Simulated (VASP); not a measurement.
# ZnO (P6_3mc) in VASP: further runs

The runs below take ZnO through single point, with PBE, HSE06.

Everything below comes from runs of VASP 6.6.1. Logs are shortened: lines on timing, memory, paths and dates and some standing lists are left out, and cuts for length are marked.

### Step 1. The crystal as given

Symmetry: P6_3mc, No. 186, hexagonal system. The conventional cell has a = 3.287 Å, b = 3.287 Å, c = 5.300 Å, α = 90.00°, β = 90.00°, γ = 120.00°. Zn (site symmetry 3m) has 4 O at 2.00 to 2.01 Å as nearest neighbours. Around O (site symmetry 3m) lie 4 Zn at 2.00 to 2.01 Å.

### Step 2. Single point, PBE

INCAR reads:

```
SYSTEM = ZnO
PREC = Normal
ENCUT = 450
EDIFF = 1E-7
ISMEAR = 0
SIGMA = 0.01
LREAL = Auto
LASPH = .True.
NELM = 80
ALGO = Fast
ISIF = 2
LWAVE = .False.
LCHARG = .False.
GGA = PE
NBANDS = 246
ICORELEVEL = 1
KPAR = 4
NCORE = 2
```

KPOINTS reads:

```
regular mesh
0
Monkhorst
  2 2 2
  0 0 0
```

POSCAR reads:

```
ZnO
1.0
    3.2865000000     -5.6923860000      5.3003900000
    3.2865020000      5.6923860000      5.3003900000
   -6.5730020000      0.0000000000      5.3003900000
Zn O
24 24
Direct
    0.4999421700      0.3332756700      0.6666091700
    0.8332755000      0.6666090000      0.9999425000
    0.1666088300      0.4999423300      0.8332758300
    0.6666088300      0.4999423300      0.3332758300
    0.9999421700      0.3332756700      0.1666091700
    0.3332755000      0.6666090000      0.4999425000
    0.6666088300      0.9999423300      0.8332758300
    0.9999421700      0.8332756700      0.6666091700
    0.3332755000      0.1666090000      0.9999425000
    0.4999421700      0.8332756700      0.1666091700
    0.8332755000      0.1666090000      0.4999425000
    0.1666088300      0.9999423300      0.3332758300
    0.8332758300      0.4999423300      0.6666088300
    0.1666091700      0.8332756700      0.9999421700
    0.4999425000      0.6666090000      0.8332755000
    0.9999425000      0.6666090000      0.3332755000
    0.3332758300      0.4999423300      0.1666088300
    0.6666091700      0.8332756700      0.4999421700
    0.9999425000      0.1666090000      0.8332755000
    0.3332758300      0.9999423300      0.6666088300
    0.6666091700      0.3332756700      0.9999421700
    0.8332758300      0.9999423300      0.1666088300
    0.1666091700      0.3332756700      0.4999421700
    0.4999425000      0.1666090000      0.3332755000
    0.6263945000      0.2930610000      0.4597275000
    0.9597278300      0.6263943300      0.7930608300
    0.2930611700      0.4597276700      0.6263941700
    0.7930611700      0.4597276700      0.1263941700
    0.1263945000      0.2930610000      0.9597275000
    0.4597278300      0.6263943300      0.2930608300
    0.7930611700      0.9597276700      0.6263941700
    0.1263945000      0.7930610000      0.4597275000
    0.4597278300      0.1263943300      0.7930608300
    0.6263945000      0.7930610000      0.9597275000
    0.9597278300      0.1263943300      0.2930608300
    0.2930611700      0.9597276700      0.1263941700
    0.6263941700      0.4597276700      0.7930611700
    0.9597275000      0.7930610000      0.1263945000
    0.2930608300      0.6263943300      0.9597278300
    0.7930608300      0.6263943300      0.4597278300
    0.1263941700      0.4597276700      0.2930611700
    0.4597275000      0.7930610000      0.6263945000
    0.7930608300      0.1263943300      0.9597278300
    0.1263941700      0.9597276700      0.7930611700
    0.4597275000      0.2930610000      0.1263945000
    0.6263941700      0.9597276700      0.2930611700
    0.9597275000      0.2930610000      0.6263945000
    0.2930608300      0.1263943300      0.4597278300
```

Potentials or basis: VASP PAW PBE potentials, release 64 (Zn, O).

Run with:

```
$ cat potpaw_PBE.64/Zn/POTCAR potpaw_PBE.64/O/POTCAR > POTCAR
$ mpirun -np 8 vasp_std > vasp.out
```

OUTCAR:

```text
SYSTEM = ZnO
   PREC = Normal
   ENCUT = 450
   EDIFF = 1E-7
   ISMEAR = 0
   LREAL = Auto
   LASPH = .True.
   NELM = 80
   ISIF = 2
   GGA = PE

 ion  position               nearest neighbor table
   1  0.500  0.333  0.667-  27 2.00  33 2.00  25 2.00  37 2.01
   2  0.833  0.667  1.000-  34 2.00  28 2.00  26 2.00  38 2.01
   3  0.167  0.500  0.833-  26 2.00  29 2.00  27 2.00  39 2.01
   4  0.667  0.500  0.333-  30 2.00  25 2.00  28 2.00  40 2.01
   5  1.000  0.333  0.167-  28 2.00  35 2.00  29 2.00  41 2.01
   6  0.333  0.667  0.500-  32 2.00  27 2.00  30 2.00  42 2.01
[... 40 lines left out ...]
  47  0.960  0.293  0.626-  13 2.00  19 2.00  23 2.00  11 2.01
  48  0.293  0.126  0.460-  23 2.00  20 2.00  24 2.00  12 2.01

  LATTYP: Found a trigonal (rhomboedric) cell.
 ALAT       =     8.4438431961
 COS(alpha) =     0.0910531212

  Lattice vectors:

 A1 = (   3.2865000000,  -5.6923860000,   5.3003900000)
 A2 = (   3.2865020000,   5.6923860000,   5.3003900000)
 A3 = (  -6.5730020000,   0.0000000000,   5.3003900000)

Analysis of symmetry for initial positions (statically):
=====================================================================
 Subroutine PRICEL returns following result:

  LATTYP: Found a hexagonal cell.
 ALAT       =     3.2865009421
 C/A-ratio  =     1.6127760799

  Lattice vectors:

 A1 = (  -1.6432510000,  -2.8461930000,   0.0000000530)
 A2 = (   3.2865010000,  -0.0000000000,   0.0000000530)
 A3 = (  -0.0000000000,  -0.0000000000,   5.3003901060)

  12 primitive cells build up your supercell.

 Routine SETGRP: Setting up the symmetry group for a
 trigonal (rhombohedral) supercell.

 Subroutine GETGRP returns: Found  6 space group operations
 (whereof  3 operations were pure point group operations)
 out of a pool of 12 trial point group operations.

The static configuration has the point symmetry C_3 .
 The point group associated with its full space group is C_3v.

Analysis of symmetry for dynamics (positions and initial velocities):
=====================================================================
 Subroutine PRICEL returns following result:

  LATTYP: Found a hexagonal cell.
 ALAT       =     3.2865009421
 C/A-ratio  =     1.6127760799

  Lattice vectors:

 A1 = (  -1.6432510000,  -2.8461930000,   0.0000000530)
 A2 = (   3.2865010000,  -0.0000000000,   0.0000000530)
 A3 = (  -0.0000000000,  -0.0000000000,   5.3003901060)

  12 primitive cells build up your supercell.

 Routine SETGRP: Setting up the symmetry group for a
 trigonal (rhombohedral) supercell.

 Subroutine GETGRP returns: Found  6 space group operations
 (whereof  3 operations were pure point group operations)
 out of a pool of 12 trial point group operations.

The dynamic configuration has the point symmetry C_3 .
 The point group associated with its full space group is C_3v.

 Subroutine INISYM returns: Found  6 space group operations
 (whereof  3 operations are pure point group operations),
 and found    12 'primitive' translations

----------------------------------------------------------------------------------------

                                     Primitive cell

  volume of cell :      49.5799

  direct lattice vectors                    reciprocal lattice vectors
    -1.643251000 -2.846193000  0.000000053    -0.000000000 -0.351346518 -0.000000000
     3.286501000 -0.000000000  0.000000053     0.304274972 -0.175673312 -0.000000000
    -0.000000000 -0.000000000  5.300390106    -0.000000003  0.000000005  0.188665359

  length of vectors
     3.286500942  3.286501000  5.300390106     0.351346518  0.351346512  0.188665359

  position of ions in fractional coordinates (direct lattice)
     0.333333000  0.666666000  0.499826980
     0.666667000  0.333334000  0.999826970
     0.666667000  0.333334000  0.379182992
     0.333333000  0.666666000  0.879182972

  ion indices of the primitive-cell ions
   primitive index   ion index
                 1           1
                 2          15
                 3          27
                 4          37

----------------------------------------------------------------------------------------

 KPOINTS: regular mesh

Automatic generation of k-mesh.
 Grid dimensions read from file:
 generate k-points for:    2    2    2

 Generating k-lattice:

  Cartesian coordinates                     Fractional coordinates (reciprocal lattice)
     0.025356248 -0.043918319  0.031444227     0.500000000  0.000000000  0.000000000
     0.025356248  0.043918310  0.031444227     0.000000000  0.500000000  0.000000000
    -0.050712495  0.000000009  0.031444227    -0.000000000 -0.000000000  0.500000000

  Length of vectors
     0.059669904  0.059669898  0.059669897

  Shift w.r.t. Gamma in fractional coordinates (k-lattice)
     0.500000000  0.500000000  0.500000000

 Subroutine IBZKPT returns following result:
 ===========================================

 Found      2 irreducible k-points:

 Following reciprocal coordinates:
[... 31 lines left out ...]
   PSTRESS=    0.0 pullay stress
   NELECT =     432.0000    total number of electrons
   NUPDOWN=      -1.0000    fix difference up-down
   EMIN   =  10.00;   EMAX   =-10.00  energy-range for DOS
   EFERMI =   0.00;   METHOD = LEGACY
   ISMEAR =     0;   SIGMA  =   0.01  broadening in eV -4-tet -1-fermi 0-gaus
   EFERMI_NEDOS =   21; number of points for ismear=-14 and -15
   IALGO  =     68    algorithm
   IMIX   =      4    mixing-type and parameters
     AMIX     =   0.40;   BMIX     =  1.00
     AMIX_MAG =   1.60;   BMIX_MAG =  1.00
  volume/ion in A,a.u.               =      12.39        83.65
  Fermi-wavevector in a.u.,A,eV,Ry     =   1.471433  2.780604 29.458160  2.165114
  Thomas-Fermi vector in A             =   2.586569
   LORBIT       =      0    0 simple, 1 ext, 2 COOP (PROOUT), +10 PAW based schemes
   GGA     = PE    functional components
   LHFCALC =     F    Hartree Fock is set to
   AEXX    =    0.0000 exact exchange contribution
   IVDW    =     0    specifies the selected vdW correction
   LEPSILON=     F    determine dielectric tensor
   LRPA    =     F    only Hartree local field effects (RPA)
 non-spin polarized calculation
 RMM-DIIS sequential band-by-band and
 Gauss-broadening in eV      SIGMA  =   0.01
  energy-cutoff  :      450.00
  volume of cell :      594.96
 maximum number of plane-waves:     12913
   NGX = 29   NGY = 29   NGZ = 29

 number of electron     431.9998656 magnetization

 Free energy of the ion-electron system (eV)
  ---------------------------------------------------
  ext. energy  EPLUGINS =         0.00000000
  ---------------------------------------------------
  free energy    TOTEN  =      -214.45894560 eV

  energy without entropy =     -214.45894560  energy(sigma->0) =     -214.45894560

 the core state eigenenergies are
   1-  1s  -9517.4461  2s  -1150.9589  2p   -996.6032  3s   -122.5023  3p    -76.6961

   2-  1s  -9517.4461  2s  -1150.9589  2p   -996.6032  3s   -122.5023  3p    -76.6961

   3-  1s  -9517.4461  2s  -1150.9589  2p   -996.6032  3s   -122.5023  3p    -76.6961

   4-  1s  -9517.4461  2s  -1150.9589  2p   -996.6032  3s   -122.5023  3p    -76.6961

   5-  1s  -9517.4461  2s  -1150.9589  2p   -996.6032  3s   -122.5023  3p    -76.6961

   6-  1s  -9517.4461  2s  -1150.9589  2p   -996.6032  3s   -122.5023  3p    -76.6961

   7-  1s  -9517.4461  2s  -1150.9589  2p   -996.6032  3s   -122.5023  3p    -76.6961

   8-  1s  -9517.4461  2s  -1150.9589  2p   -996.6032  3s   -122.5023  3p    -76.6961

   9-  1s  -9517.4461  2s  -1150.9589  2p   -996.6032  3s   -122.5023  3p    -76.6961

  10-  1s  -9517.4461  2s  -1150.9589  2p   -996.6032  3s   -122.5023  3p    -76.6961
[... 30 lines left out ...]
  26-  1s   -504.0288
  27-  1s   -504.0288
  28-  1s   -504.0288
  29-  1s   -504.0288
  30-  1s   -504.0288
[... 16 lines left out ...]
  47-  1s   -504.0288
  48-  1s   -504.0288

 E-fermi :   0.8317     XC(G=0): -10.6959

 val. band max:        0.7369559525   @ k =   0.2500   0.2500   0.2500
 cond. band min:       2.6988363679   @ k =   0.2500   0.2500   0.2500
 fundamental gap:      1.9618804154
 Fermi energy:         0.8317012554

 k-point     1 :       0.2500    0.2500    0.2500
  band No.  band energies     occupation
      1     -16.8368      2.00000
      2     -16.5667      2.00000
      3     -16.5667      2.00000
      4     -16.5667      2.00000
      5     -16.4100      2.00000
      6     -16.4100      2.00000
[... 209 lines left out ...]
    216       0.7370      2.00000
    217       2.6988      0.00000

------------------------ aborting loop because EDIFF is reached ----------------------------------------

  FORCE on cell =-STRESS in cart. coord.  units (eV):
  Direction    XX          YY          ZZ          XY          YZ          ZX
  --------------------------------------------------------------------------------------
  -------------------------------------------------------------------------------------
  Total       -3.0193074     -3.0193066     -3.0895087     -0.0000005      0.0000000      0.0000000
  in kB       -8.1307522     -8.1307502     -8.3197988     -0.0000014      0.0000000      0.0000000
  external PRESSURE =      -8.1937671 kB  Pullay stress =       0.0000000 kB

 VOLUME and BASIS-vectors are now :
 -----------------------------------------------------------------------------
  energy-cutoff  :      450.00
  volume of cell :      594.96
      direct lattice vectors                 reciprocal lattice vectors
     3.286500000 -5.692386000  5.300390000     0.050712495 -0.087836638  0.062888454
     3.286502000  5.692386000  5.300390000     0.050712495  0.087836621  0.062888454
    -6.573002000  0.000000000  5.300390000    -0.101424991  0.000000018  0.062888454

 POSITION                                       TOTAL-FORCE (eV/Angst)
 -----------------------------------------------------------------------------------
     -1.64325     -0.94873      7.94967         0.000000      0.000000      0.006840
     -1.64325     -0.94873     13.25006         0.000000      0.000000      0.006840
     -3.28650      1.89746      7.94967         0.000000     -0.000000      0.006840
      1.64325     -0.94873      7.94967         0.000000      0.000000      0.006840
      3.28650     -3.79492      7.94967         0.000000      0.000000      0.006840
     -0.00000      1.89746      7.94967         0.000000     -0.000000      0.006840
[... 40 lines left out ...]
     -0.00000     -3.79492      9.96040        -0.000000     -0.000000     -0.006840
     -1.64325     -0.94873      4.66001         0.000000      0.000000     -0.006840
 -----------------------------------------------------------------------------------
    total drift:                                0.028463     -0.021740     -0.164729

  FREE ENERGIE OF THE ION-ELECTRON SYSTEM (eV)
  ---------------------------------------------------
  free  energy   TOTEN  =      -214.4589455958 eV

  energy  without entropy=     -214.4589455958  energy(sigma->0) =     -214.45894560
```

It took 89 s on 8 MPI ranks of Intel Xeon Platinum 8488C (Sapphire Rapids), shared host; peak memory 0.29 GiB.

Results:

```
Free energy   : -214.4589 eV
Largest force : 0.007 eV/Å
```

Forces in eV/Å, atoms in the order of the input:
```
Zn   0.000  0.000  0.007
Zn   0.000  0.000  0.007
Zn   0.000  0.000  0.007
Zn   0.000  0.000  0.007
Zn   0.000  0.000  0.007
Zn   0.000  0.000  0.007
Zn   0.000  0.000  0.007
Zn   0.000  0.000  0.007
Zn   0.000  0.000  0.007
Zn   0.000  0.000  0.007
Zn   0.000  0.000  0.007
Zn   0.000  0.000  0.007
Zn   0.000  0.000  0.007
Zn   0.000  0.000  0.007
Zn   0.000  0.000  0.007
Zn   0.000  0.000  0.007
Zn   0.000  0.000  0.007
Zn   0.000  0.000  0.007
Zn   0.000  0.000  0.007
Zn   0.000  0.000  0.007
Zn   0.000  0.000  0.007
Zn   0.000  0.000  0.007
Zn   0.000  0.000  0.007
Zn   0.000  0.000  0.007
O    0.000  0.000 -0.007
O    0.000  0.000 -0.007
O    0.000  0.000 -0.007
O    0.000  0.000 -0.007
O    0.000  0.000 -0.007
O    0.000  0.000 -0.007
O    0.000  0.000 -0.007
O    0.000  0.000 -0.007
O    0.000  0.000 -0.007
O    0.000  0.000 -0.007
O    0.000  0.000 -0.007
O    0.000  0.000 -0.007
O    0.000  0.000 -0.007
O    0.000  0.000 -0.007
O    0.000  0.000 -0.007
O    0.000  0.000 -0.007
O    0.000  0.000 -0.007
O    0.000  0.000 -0.007
O    0.000  0.000 -0.007
O    0.000  0.000 -0.007
O    0.000  0.000 -0.007
O    0.000  0.000 -0.007
O    0.000  0.000 -0.007
O    0.000  0.000 -0.007
```

Core levels (eV, on the scale of the bands):
| atom | levels |
| --- | --- |
| 1 Zn | 1s -9517.4, 2s -1151.0, 2p -996.6, 3s -122.5, 3p -76.7 |
| 2 Zn | 1s -9517.4, 2s -1151.0, 2p -996.6, 3s -122.5, 3p -76.7 |
| 3 Zn | 1s -9517.4, 2s -1151.0, 2p -996.6, 3s -122.5, 3p -76.7 |
| 4 Zn | 1s -9517.4, 2s -1151.0, 2p -996.6, 3s -122.5, 3p -76.7 |
| 5 Zn | 1s -9517.4, 2s -1151.0, 2p -996.6, 3s -122.5, 3p -76.7 |
| 6 Zn | 1s -9517.4, 2s -1151.0, 2p -996.6, 3s -122.5, 3p -76.7 |

Caveat: the cutoff is under 1.25 times the usual one of these potentials, so pressure, stress and relaxed cells hold a basis-set (Pulay) error.

### Step 3. Single point, HSE06

POSCAR is that of step 2.

INCAR.step1 reads:

```
SYSTEM = ZnO
  PREC = Normal
  ENCUT = 400
  EDIFF = 1E-5
  ISMEAR = 0
  SIGMA = 0.01
  LREAL = Auto
  LASPH = .True.
  NELM = 80
  ALGO = Normal
  ISIF = 2
  LWAVE = .True.
  LCHARG = .False.
  ICORELEVEL = 1
  GGA = PE
  LUSENCCL = .False.
```

INCAR.step2 reads:

```
SYSTEM = ZnO
  PREC = Normal
  ENCUT = 400
  EDIFF = 1E-6
  ISMEAR = 0
  SIGMA = 0.01
  LREAL = Auto
  LASPH = .True.
  NELM = 80
  ALGO = Normal
  ISIF = 2
  LWAVE = .False.
  LCHARG = .False.
  GGA = PE
  LHFCALC = .True.
  HFSCREEN = 0.2
  PRECFOCK = Fast
  ICORELEVEL = 1
  ISTART = 1
  LUSENCCL = .False.
```

KPOINTS reads:

```
regular mesh
0
Gamma
  1 1 1
  0 0 0
```

Potentials or basis: VASP PAW PBE potentials, release 64 (Zn, O).

Run with:

```
$ cat potpaw_PBE.64/Zn/POTCAR potpaw_PBE.64/O/POTCAR > POTCAR
$ cp INCAR.step1 INCAR
$ mpirun -np 1 vasp_gam > vasp.out
$ cp INCAR.step2 INCAR
$ mpirun -np 1 vasp_gam > vasp.out
```

Run time: 11 min. Hardware: 1 × NVIDIA H100 80GB with 1 thread of AMD EPYC 7R13 (Zen 3), shared host; peak memory 1.2 GiB.

The run converged. Its results:

* Free energy: -273.8244 eV
* Largest force: 0.015 eV/Å
* Band gap on the k mesh: 2.48 eV

Forces in eV/Å, atoms in the order of the input:
```
Zn   0.000  0.000  0.015
Zn   0.000  0.000  0.015
Zn   0.000  0.000  0.015
Zn   0.000  0.000  0.015
Zn   0.000  0.000  0.015
Zn   0.000  0.000  0.015
Zn   0.000  0.000  0.015
Zn   0.000  0.000  0.015
Zn   0.000  0.000  0.015
Zn   0.000  0.000  0.015
Zn   0.000  0.000  0.015
Zn   0.000  0.000  0.015
Zn   0.000  0.000  0.015
Zn   0.000  0.000  0.015
Zn   0.000  0.000  0.015
Zn   0.000  0.000  0.015
Zn   0.000  0.000  0.015
Zn   0.000  0.000  0.015
Zn   0.000  0.000  0.015
Zn   0.000  0.000  0.015
Zn   0.000  0.000  0.015
Zn   0.000  0.000  0.015
Zn   0.000  0.000  0.015
Zn   0.000  0.000  0.015
O    0.000  0.000 -0.015
O    0.000  0.000 -0.015
O    0.000  0.000 -0.015
O    0.000  0.000 -0.015
O    0.000  0.000 -0.015
O    0.000  0.000 -0.015
O    0.000  0.000 -0.015
O    0.000  0.000 -0.015
O    0.000  0.000 -0.015
O    0.000  0.000 -0.015
O    0.000  0.000 -0.015
O    0.000  0.000 -0.015
O    0.000  0.000 -0.015
O    0.000  0.000 -0.015
O    0.000  0.000 -0.015
O    0.000  0.000 -0.015
O    0.000  0.000 -0.015
O    0.000  0.000 -0.015
O    0.000  0.000 -0.015
O    0.000  0.000 -0.015
O    0.000  0.000 -0.015
O    0.000  0.000 -0.015
O    0.000  0.000 -0.015
O    0.000  0.000 -0.015
```

Levels at points of the mesh, in eV from the valence-band top:
```
           k point  band 212  band 213  band 214  band 215  band 216  band 217  band 218  band 219  band 220  band 221
(0.00, 0.00, 0.00)     -0.79     -0.79     -0.07      0.00      0.00      2.48      6.17      6.17      6.17      6.17
```

Core levels (eV, on the scale of the bands):
```csv
atom,levels
1 Zn,"1s -9516.0, 2s -1149.5, 2p -995.2, 3s -121.7, 3p -75.9"
2 Zn,"1s -9516.0, 2s -1149.5, 2p -995.2, 3s -121.7, 3p -75.9"
3 Zn,"1s -9516.0, 2s -1149.5, 2p -995.2, 3s -121.7, 3p -75.9"
4 Zn,"1s -9516.0, 2s -1149.5, 2p -995.2, 3s -121.7, 3p -75.9"
5 Zn,"1s -9516.0, 2s -1149.5, 2p -995.2, 3s -121.7, 3p -75.9"
6 Zn,"1s -9516.0, 2s -1149.5, 2p -995.2, 3s -121.7, 3p -75.9"
```

Caveat: the k mesh is coarse (spacing up to 0.75 Å⁻¹), so the values aren't converged, least of all with exact exchange; the cutoff is under 1.25 times the usual one of these potentials, so pressure, stress and relaxed cells hold a basis-set (Pulay) error; the PAW data sets were made with another functional, which shifts forces and pressure a little; an odd mesh through Γ misses points on the zone boundary, where band edges often lie.
